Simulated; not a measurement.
# Te2W (Pmn2_1): a series of runs

One crystal, Te2W, is run at these levels: PBE, revPBE+D4; tasks: single point, relaxation of cell and atoms.

Everything below comes from runs of the program. Logs are shortened: lines on timing, memory, paths and dates and some standing lists are left out, and cuts for length are marked.

### 1 Starting point

It takes space group Pmn2_1 (No. 31, orthorhombic). Conventional cell: a = 3.496 Å, b = 6.282 Å, c = 14.070 Å, α = 90.00°, β = 90.00°, γ = 90.00°. W (site symmetry m) has 6 Te at 2.71 to 2.82 Å and 2 W at 2.86 Å as nearest neighbours. W (site symmetry m) has 6 Te at 2.71 to 2.82 Å and 2 W at 2.86 Å as nearest neighbours. Te (site symmetry m) is surrounded by 3 W at 2.71 to 2.72 Å. Around Te (site symmetry m) lie 3 W at 2.81 Å. Around Te (site symmetry m) lie 3 W at 2.71 Å. Te (site symmetry m) is surrounded by 3 W at 2.82 Å.

### 2 Single point, PBE

Input file input.yaml:

```yaml
crystal:
  lattice:
    - [3.496, 0.0, 0.0]
    - [0.0, 6.282, 0.0]
    - [0.0, 0.0, 14.07]
  atoms:
    - { symbol: W, position: [0.0, 0.9005, 0.5] }
    - { symbol: W, position: [0.5, 0.0995, 0.0] }
    - { symbol: W, position: [0.5, 0.5414, 0.5149] }
    - { symbol: W, position: [0.0, 0.4586, 0.0149] }
    - { symbol: Te, position: [0.5, 0.8002, 0.36] }
    - { symbol: Te, position: [0.0, 0.1998, 0.86] }
    - { symbol: Te, position: [0.0, 0.8517, 0.1107] }
    - { symbol: Te, position: [0.5, 0.1483, 0.6107] }
    - { symbol: Te, position: [0.5, 0.3559, 0.1551] }
    - { symbol: Te, position: [0.0, 0.6441, 0.6551] }
    - { symbol: Te, position: [0.0, 0.2941, 0.4035] }
    - { symbol: Te, position: [0.5, 0.7059, 0.9035] }
hamiltonian:
  xc: pbe
  pseudopotentials: { kind: paw }
kpoints:
  mp_grid: { grid: [6, 3, 2] }
scf:
  occupations: { method: fermi_dirac, width: 0.05 }
output:
  forces: true
  stress: true
  eigenvalues: true
  write_density: true
  write_potential: true
  elf: true
  volumetric_format: npy
```

Potentials or basis: built-in PAW.

On the command line:

```console
$ dft run input.yaml --threads 2 --pin off --max-ram 5120MiB --backend cpu --events-out ev --progress --plain --runs-dir out
```

Output:

```text
Warning: RAYON_NUM_THREADS=2 ignored (pool sized by the plan → 2); use --threads N
Engine: dft, aarch64-unknown-linux-gnu
Pseudopotentials: kind: paw
Pseudopotential: W, paw, valence charge 14, recommended cutoff 420 eV (normal), W.paw
Pseudopotential: Te, paw, valence charge 16, recommended cutoff 420 eV (normal), Te.paw
Functional definition: PBE
  parameter kappa = 0.804
  parameter beta = 0.06672455060314922
  exchange = pbe_x(kappa = kappa, mu = beta*pi^2/3)
  correlation = pbe_c(beta = beta)
Crystal: 12 atoms, lattice volume = 309.004 Å³
Basis set: ecut = 420 eV, 6041 PW (Γ), exchange–correlation on 48×90×192 points (8 copies of the dense FFT grid, shifted against one another)
Bands: 111, of which v1, the nominal top of the filled ones, is band 92 counted from 1 (91 counted from 0)
Symmetry: 4 space group operations
Space group: Pmn21 (ITA 31), of the structure as read, at distance tolerance 6.8e-5 Å
k-points: 16 of 36
Non-local potential: W, projectors of the file, l = 0: 3, l = 1: 2, l = 2: 2, l = 3: 1
Non-local potential: Te, projectors of the file, l = 0: 2, l = 1: 2, l = 2: 2, l = 3: 2
PAW form: soft (Blöchl's): semilocal exchange-correlation on the pseudo side does not see the compensation charge
PAW one-centre angular grid: W, 590 points (default); XC on 64 Gauss nodes
PAW one-centre angular grid: Te, 590 points (default); XC on 64 Gauss nodes
Initial density: superposition of atomic densities (neutral atoms: chi_scale 0, normalization atom), corrected by the library's trained network
Initial wavefunctions: pseudopotential atomic-orbital guess
Functional: x = pbe(κ = 0.804, μ = 0.2195149727645171), c = pbe(β = 0.06672455060314922)
SCF iter   1: F=—  HF=-97379.939263 eV  |F-HF|=—  |Δ(HF+E_count)|=         —  Δρ=3.91e-3  dr2=3.12e-2  ethr=1.77e-3  ⟨swp⟩=6.1  Hψ=7491  notcnv=0  defer=15
preconditioner: auto → LDOS  [metal: Δε(μ)=0.018 eV  Ē_g=7.548 eV  σ=0.050 eV  W_gap=0.09  n_scr=88 (ndim 8)  ℏωp=17.9 eV  f_vac=0.033  D(μ)=3.75/eV (n_scr^D=16)  β→1.0]
SCF iter   2: F=—  HF=-97379.959968 eV  |F-HF|=—  |Δ(HF+E_count)|=   2.07e-2  Δρ=1.65e-3  dr2=4.03e-2  ethr=1.69e-5  ⟨swp⟩=2.1  Hψ=3355  notcnv=0  defer=152
SCF iter   3: F=—  HF=-97379.955904 eV  |F-HF|=—  |Δ(HF+E_count)|=   4.06e-3  Δρ=8.00e-4  dr2=9.30e-3  ethr=1.69e-5  ⟨swp⟩=2.0  Hψ=2753  notcnv=0  defer=152
SCF iter   4: F=—  HF=-97379.954781 eV  |F-HF|=—  |Δ(HF+E_count)|=   1.12e-3  Δρ=2.21e-4  dr2=5.59e-4  ethr=5.05e-6  ⟨swp⟩=2.0  Hψ=1971  notcnv=0  defer=152
SCF iter   5: F=—  HF=-97379.954689 eV  |F-HF|=—  |Δ(HF+E_count)|=   9.21e-5  Δρ=3.90e-5  dr2=1.87e-5  ethr=3.04e-7  ⟨swp⟩=2.0  Hψ=2069  notcnv=0  defer=152
SCF iter   6: F=—  HF=-97379.954643 eV  |F-HF|=—  |Δ(HF+E_count)|=   4.58e-5  Δρ=9.00e-6  dr2=4.74e-7  ethr=1.02e-8  ⟨swp⟩=2.0  Hψ=2176  notcnv=0  defer=152
SCF iter   7: F=-97379.954643 eV  HF=-97379.954643 eV  |F-HF|=2.52e-8  |Δ(HF+E_count)|=   1.01e-7  Δρ=2.98e-6  dr2=5.28e-8  ethr=5.43e-11  ⟨swp⟩=15.6  Hψ=13747  notcnv=0
SCF 1 converged in 7 iterations: F = -97379.954643 eV  dr2 = 5.28e-8
SCF converged after 7 iterations
Free energy (F): -97379.954643 eV
Harris-Foulkes:  -97379.954643 eV  (|F-HF|=2.52e-8)
Internal energy: -97379.925964 eV  (E = F + TS)
E sigma→0 (E₀):  -97379.940304 eV
Entropy (-TS):   -0.028680 eV (-2.390 meV/atom)
Fermi energy:    12.594893 eV
--- Per-component energies (eV) ---
  E_band       = -2498.867808
  E_kinetic    = 3253.212334
  E_local      = -14780.399707  (includes V_loc(G=0)·N_el)
  E_nonlocal   = -2474.560449
  E_hartree    = 8420.268742
  E_xc         = -2064.295701
  E_vxc        = -1791.705057  (∫ρ·V_xc dr)
  E_paw        = -71552.876458  (= ΣΔE_a)
  E_vpaw       = -3545.954841  (= ΣTr[D̂ρ^β])
  E_aug_tail   = -0.001728  (compensation charges beyond the density's cutoff)
  E_ewald      = -18181.272996
  E_smearing   = -0.028680  (= −TS)
  E_closure    = 0.000000  (closes the sum)
  Σ components = -97379.954643   (vs F -97379.954643, Δ=0.00e0)
--- Forces (eV/Å), atoms counted from 1 ---
  atom   1  W      0.00000000    -0.11082514     0.06132633
  atom   2  W      0.00000000     0.11082514     0.06132633
  atom   3  W      0.00000000     0.15534940    -0.06969195
  atom   4  W      0.00000000    -0.15534940    -0.06969195
  atom   5  Te     0.00000000     0.03756295    -0.22938422
  atom   6  Te     0.00000000    -0.03756295    -0.22938422
  atom   7  Te     0.00000000     0.02081350     0.05918424
  atom   8  Te     0.00000000    -0.02081350     0.05918424
  atom   9  Te     0.00000000     0.05596686     0.19571568
  atom  10  Te     0.00000000    -0.05596686     0.19571568
  atom  11  Te     0.00000000    -0.00539964    -0.01715388
  atom  12  Te     0.00000000     0.00539964    -0.01715388
  max |Σ_I F_I| component: 7.62e-6 eV/Å
--- Stress (GPa, compression-positive) ---
        2.078035       0.000000       0.000000
        0.000000       2.483095       0.000000
        0.000000       0.000000       2.928365
  P = ⅓ Tr σ = 2.4965 GPa (24.965 kbar)
--- Band table (eV; the first three rows and the last of 16) ---
  k-point 0: bands = ["-61.4889", "-61.4889", "-61.4548", "-61.4548", "-25.8953", "-25.8953", "-25.8810", "-25.8810", "-25.8059", "-25.8059", "-25.7072", "-25.7072", "-25.6993", "-25.6993", "-25.5017", "-25.5017", "-24.4283", "-24.4279", "-24.4181", "-24.4178", "-24.4131", "-24.4130", "-24.4049", "-24.4049", "-24.3929", "-24.3927", "-24.3801", "-24.3801", "-24.3758", "-24.3744", "-24.3679", "-24.3679", "-24.3595", "-24.3594", "-24.3513", "-24.3501", "-24.2628", "-24.2628", "-24.2554", "-24.2554", "-24.2463", "-24.2461", "-24.2383", "-24.2382", "-24.2062", "-24.2061", "-24.1951", "-24.1951", "-24.1612", "-24.1611", "-24.1596", "-24.1595", "-24.1534", "-24.1534", "-24.1482", "-24.1481", "-0.8228", "-0.5796", "0.2646", "0.6891", "1.2526", "1.4297", "1.4474", "1.6396", "6.2600", "6.3333", "6.5435", "7.3447", "7.5029", "7.7974", "8.2119", "8.3048", "8.9895", "9.8755", "9.9399", "9.9565", "10.0353", "10.0586", "10.1825", "10.5336", "10.8160", "10.8355", "11.1427", "11.3862", "11.6392", "11.8305", "11.9988", "12.1102", "12.2854", "12.5074", "12.5220", "12.6076", "13.4733", "13.6295", "13.7174", "13.7968", "13.8586", "14.6033", "14.6724", "14.9587", "15.0665", "15.2520", "15.7631", "15.8287", "15.9594", "16.2093", "16.2572", "16.4069", "16.7956", "17.0227", "17.1586"]
  k-point 1: bands = ["-61.4889", "-61.4889", "-61.4548", "-61.4548", "-25.8953", "-25.8953", "-25.8810", "-25.8810", "-25.8059", "-25.8059", "-25.7072", "-25.7072", "-25.6993", "-25.6993", "-25.5017", "-25.5017", "-24.4281", "-24.4281", "-24.4179", "-24.4179", "-24.4130", "-24.4130", "-24.4049", "-24.4049", "-24.3928", "-24.3928", "-24.3801", "-24.3801", "-24.3751", "-24.3751", "-24.3679", "-24.3679", "-24.3594", "-24.3594", "-24.3507", "-24.3507", "-24.2628", "-24.2628", "-24.2554", "-24.2554", "-24.2462", "-24.2462", "-24.2382", "-24.2382", "-24.2062", "-24.2062", "-24.1951", "-24.1951", "-24.1612", "-24.1612", "-24.1596", "-24.1596", "-24.1534", "-24.1534", "-24.1482", "-24.1482", "-0.7204", "-0.7204", "0.4964", "0.4964", "1.2860", "1.2860", "1.5959", "1.5959", "6.4069", "6.4069", "6.7316", "6.7316", "7.5894", "7.5894", "8.3779", "8.3779", "9.5537", "9.5537", "9.9143", "9.9143", "10.0470", "10.0470", "10.3009", "10.3009", "10.8470", "10.8470", "11.1939", "11.1939", "11.8456", "11.8456", "11.9213", "11.9213", "12.4979", "12.4979", "12.5465", "12.5465", "13.5137", "13.5137", "13.7881", "13.7881", "14.2452", "14.2452", "14.7734", "14.7734", "15.0043", "15.0043", "16.0573", "16.0573", "16.1470", "16.1470", "16.2000", "16.2000", "17.0251", "17.0251", "17.2256"]
  k-point 2: bands = ["-61.4889", "-61.4889", "-61.4549", "-61.4549", "-25.8987", "-25.8987", "-25.8814", "-25.8813", "-25.8061", "-25.8061", "-25.7060", "-25.7060", "-25.6988", "-25.6988", "-25.4971", "-25.4971", "-24.4281", "-24.4278", "-24.4180", "-24.4177", "-24.4129", "-24.4129", "-24.4049", "-24.4049", "-24.3929", "-24.3927", "-24.3801", "-24.3801", "-24.3756", "-24.3745", "-24.3679", "-24.3679", "-24.3595", "-24.3595", "-24.3509", "-24.3499", "-24.2630", "-24.2630", "-24.2556", "-24.2556", "-24.2464", "-24.2462", "-24.2385", "-24.2385", "-24.2061", "-24.2060", "-24.1952", "-24.1951", "-24.1619", "-24.1619", "-24.1598", "-24.1598", "-24.1550", "-24.1550", "-24.1485", "-24.1484", "-0.4493", "-0.2061", "0.4245", "0.4873", "0.7655", "0.8150", "1.3232", "1.5066", "6.2538", "6.8291", "7.4298", "7.5804", "7.7223", "8.2366", "8.4078", "8.6002", "9.0188", "9.4893", "9.7544", "10.0066", "10.0483", "10.3030", "10.3153", "10.3813", "10.5387", "10.6412", "11.0935", "11.2246", "11.3201", "11.7013", "11.7270", "11.7672", "11.9560", "11.9843", "12.0268", "12.3213", "12.9690", "13.1030", "13.4096", "13.4710", "14.0688", "14.4177", "14.7302", "15.0087", "15.4718", "15.6160", "15.8168", "15.9661", "16.1576", "16.2507", "16.4769", "16.6199", "16.7234", "17.2874", "17.6499"]
  k-point 15: bands = ["-61.4706", "-61.4706", "-61.4692", "-61.4692", "-25.9658", "-25.9658", "-25.9611", "-25.9611", "-25.7847", "-25.7847", "-25.7821", "-25.7821", "-25.5763", "-25.5763", "-25.5735", "-25.5735", "-24.4171", "-24.4171", "-24.4123", "-24.4123", "-24.4074", "-24.4074", "-24.4031", "-24.4031", "-24.3901", "-24.3901", "-24.3833", "-24.3833", "-24.3631", "-24.3631", "-24.3606", "-24.3606", "-24.3548", "-24.3548", "-24.3533", "-24.3533", "-24.2453", "-24.2453", "-24.2417", "-24.2417", "-24.2380", "-24.2380", "-24.2343", "-24.2343", "-24.2083", "-24.2083", "-24.2026", "-24.2026", "-24.1601", "-24.1601", "-24.1551", "-24.1551", "-24.1541", "-24.1541", "-24.1496", "-24.1496", "1.3779", "1.3779", "1.4780", "1.4780", "1.8413", "1.8413", "1.8602", "1.8602", "6.4183", "6.4183", "6.4765", "6.4765", "7.5999", "7.5999", "7.6394", "7.6394", "8.7637", "8.7637", "9.0328", "9.0328", "9.5469", "9.5469", "9.8046", "9.8046", "10.1484", "10.1484", "10.2875", "10.2875", "10.6935", "10.6935", "10.7259", "10.7259", "11.3062", "11.3062", "11.3793", "11.3793", "13.9530", "13.9530", "14.0716", "14.0716", "14.3805", "14.3805", "14.5784", "14.5784", "14.7296", "14.7296", "15.2394", "15.2394", "16.0468", "16.0468", "16.5233", "16.5233", "16.8509", "16.8509", "16.9797"]
```

Run time: 39 s. Hardware: 2 threads of Arm Neoverse V1, shared host; peak memory 0.9 GiB.

What came out:

```yaml
Free_energy: -97379.9546 eV
Pressure: 2.5 GPa
Largest_force: 0.232 eV/Å
Band_gap_on_the_k_mesh: none (metal or under the smearing width)
```

Forces in eV/Å, atoms in the order of the input:
```
W    0.000 -0.111  0.061
W    0.000  0.111  0.061
W    0.000  0.155 -0.070
W    0.000 -0.155 -0.070
Te   0.000  0.038 -0.229
Te   0.000 -0.038 -0.229
Te   0.000  0.021  0.059
Te   0.000 -0.021  0.059
Te   0.000  0.056  0.196
Te   0.000 -0.056  0.196
Te   0.000 -0.005 -0.017
Te   0.000  0.005 -0.017
```

Caveat: this functional lacks dispersion, which binds the layers, so the pressure and a relaxed spacing across them are unreliable. The run has no spin-orbit coupling, so splittings on Te, W are missing.

### 3 Relaxation of cell and atoms, revPBE+D4

Changes to input.yaml since step 2:

```diff
@@ -19,6 +19,7 @@
 hamiltonian:
-  xc: pbe
+  xc: revpbe
   pseudopotentials: { kind: paw }
+  dispersion: d4
 kpoints:
-  mp_grid: { grid: [6, 3, 2] }
+  mp_grid: { grid: [8, 5, 2] }
 scf:
@@ -28,6 +29,5 @@
   stress: true
-  eigenvalues: true
-  write_density: true
-  write_potential: true
-  elf: true
-  volumetric_format: npy
+relax:
+  f_tol: 0.01
+  max_steps: 40
+  cell: { stress_tol: 0.05 }
```

Potentials or basis: built-in PAW.

On the command line:

```console
$ dft run input.yaml --threads 2 --pin off --max-ram 5120MiB --backend cpu --events-out ev --progress --plain --runs-dir out
```

It took 7.3 min on 2 threads of Arm Neoverse V1, shared host; peak memory 1.1 GiB.

The run converged. Its results:

```
Free energy                            : -97476.9627 eV
Relaxed volume                         : 24.23 Å³/atom
Relaxed cell                           : a = 3.487 Å, b = 6.259 Å, c = 13.323 Å, α = 90.00°, β = 90.00°, γ = 90.00°
Space group after relaxing (to 0.05 Å) : Pmn2_1 (No. 31)
Energy gained by relaxing              : 13.3 meV/atom
Ionic steps                            : 6
Pressure after relaxing                : 0.0 GPa
Largest force after relaxing           : 0.010 eV/Å
```

Forces in eV/Å, atoms in the order of the input:
```
W    0.000  0.004 -0.005
W    0.000 -0.004 -0.005
W    0.000 -0.006  0.007
W    0.000  0.006  0.007
Te   0.000 -0.001 -0.006
Te   0.000  0.001 -0.006
Te   0.000 -0.001 -0.002
Te   0.000  0.001 -0.002
Te   0.000  0.003  0.002
Te   0.000 -0.003  0.002
Te   0.000  0.003  0.004
Te   0.000 -0.003  0.004
```

The path:
```csv
step,energy change (eV),largest force (eV/Å),volume (Å³)
1,0.0000,0.2897,309.00
2,-0.1247,0.0464,297.69
3,-0.1597,0.0933,292.71
4,-0.1628,0.0205,291.51
5,-0.1639,0.0097,290.76
6,-0.1601,0.0097,290.76
```

Final structure:
```xyz
12
Lattice="3.4867 0.0000 0.0000 0.0000 6.2593 0.0000 0.0000 0.0000 13.3227" Properties=species:S:1:pos:R:3 pbc="T T T"
W     0.0000    5.5922    6.6550
W     1.7434    0.6672   -0.0063
W     1.7434    3.3654    6.8655
W     0.0000    2.8939    0.2041
Te    1.7434    4.9870    4.6682
Te    0.0000    1.2723   11.3296
Te    0.0000    5.3687    1.5315
Te    1.7434    0.8906    8.1929
Te    1.7434    2.2595    2.1918
Te    0.0000    3.9999    8.8532
Te    0.0000    1.8051    5.3221
Te    1.7434    4.4542   11.9835
```

Caveat: the plane-wave basis is chosen anew once the cell has moved, so the energies of steps on either side of that aren't comparable; the PAW data sets come from PBE, with cores solved anew for the run's functional, which leaves a small shift of forces and pressure. Spin-orbit coupling is left out, which matters for the levels of Te, W.
